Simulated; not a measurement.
Here is a calculation.

File input.yaml:

```yaml
crystal:
  lattice:
    - [-2.784, 2.784, 2.372]
    - [2.784, -2.784, 2.372]
    - [2.784, 2.784, -2.372]
  atoms:
    - { symbol: W, position: [0.8308, 0.6692, 0.5] }
    - { symbol: W, position: [0.3308, 0.8308, 0.1616] }
    - { symbol: W, position: [0.1692, 0.3308, 0.5] }
    - { symbol: W, position: [0.6692, 0.1692, 0.8384] }
    - { symbol: B, position: [0.75, 0.75, 0.0] }
    - { symbol: B, position: [0.25, 0.25, 0.0] }
hamiltonian:
  xc: pbesol
  pseudopotentials: { kind: paw }
kpoints:
  mp_grid: { grid: [7, 7, 7] }
scf:
  occupations: { method: fermi_dirac, width: 0.05 }
output:
  forces: true
  stress: true
  eigenvalues: true
relax:
  f_tol: 0.01
  max_steps: 40
  cell: { stress_tol: 0.05 }
```

Potentials or basis: built-in PAW.

Launch:

```bash
$ dft run input.yaml --threads 2 --pin off --max-ram 5632MiB --backend cpu --events-out ev --progress --plain --runs-dir out
```

(1) Estimate the relaxed cell.

(2) What does it give for the band gap on the k mesh?

(3) What does it give for the space group after relaxing (to 0.05 Å)?

(4) Predict the relaxed volume.

## Answers

(1) a = 4.580 Å, b = 4.580 Å, c = 4.580 Å, α = 105.58°, β = 105.58°, γ = 117.58°.

(2) none (metal or under the smearing width).

(3) I4/mcm (No. 140).

(4) 12.14 Å³/atom.

Caveat: the PAW data sets come from PBE, with cores solved anew for the run's functional, which leaves a small shift of forces and pressure.

The PBEsol cell relaxation behind this (6 atoms in its input) took 16 s of wall time on 2 threads of AMD EPYC 7R43 (Zen 3), with a peak memory of 0.46 GiB. The host was shared, so the time is rough. The program was a development build.
